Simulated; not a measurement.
Fe₂N: which magnetic state is lowest?

All numbers below come from an electronic-structure code, DFT PBE, scalar-relativistic, plane waves, PAW.

```
Fe N
1.0
     2.61590    0.00000    0.00000
    -1.30795    2.26544    0.00000
     0.00000    0.00000    4.70994
Fe N
2 1
Direct
  0.00000 0.00000 0.76092
  0.00000 0.00000 0.23908
  0.33333 0.66667 0.50000
```

- plane-wave cutoff: 420 eV
- Γ-centred k-mesh: 18×18×10
- occupation rule: Gaussian smearing, 0.1 eV
- list of starting moments (μB, in atom order): 4 4 0
- check for lower electronic states after the SCF: off

Each order was relaxed in cell and atoms. Signs run over the atoms with starting moments. Site moments are spin moments in atom-centred spheres that scale with the neighbour distance. The states are those that the runs reached from these starts; a lower one can exist.

**Question.** Order the starts by the energy of the state that they reach, lowest first.
A. no spin
B. antiferromagnetic in the cell, signs +-
C. ferromagnetic

**Answer.** B (0.00 meV/atom), C (6.50 meV/atom), A (11.4 meV/atom).

```csv
start,ends,energy above lowest (meV/atom),site moments (μB),gap on mesh (eV),volume (Å³/atom)
no spin,non-magnetic,11.4,none over 0.05,metal,9.02
ferromagnetic,ferromagnetic,6.50,"Fe +0.78 (×2), N -0.09",metal,9.17
"antiferromagnetic in the cell, signs +-",antiferromagnetic,0.00,"Fe +1.14, Fe -1.14",metal,9.28
```

Cost: 3 runs of about 8.6 core-minutes in all, on AMD EPYC 7B13 (Zen 3) (shared hosts).